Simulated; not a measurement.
## ⁴⁵Sc fingerprints of the forms of ScF3

All values are calculated (DFT, PBE, plane waves and PAW, scalar-relativistic, 420 eV cutoff), not measured. Q(⁴⁵Sc) = -220.0 mb, I = 7/2. The cells come from the COD, with the atoms relaxed (PBE, cell held). Calculated pressures reach 4 GPa in size in them. Spin–orbit coupling is left out.

Task: Rank the structures by their largest ⁴⁵Sc |C_Q|, smallest first.
A. P6_3/mmc, 24 atoms in the cell run; Sc site: 6 F at 2.01–2.02 Å
B. Pm-3m, 4 atoms in the cell run; Sc site: 6 F at 2.01 Å

Result: B (0 MHz), A (2.70 MHz).

Timing: of two timed runs behind this, the shorter took 2.2 s of wall time and the longer 1.8 min, on one thread of Arm Neoverse V2 or Intel Xeon Platinum 8488C (Sapphire Rapids). Shared hosts; development build.
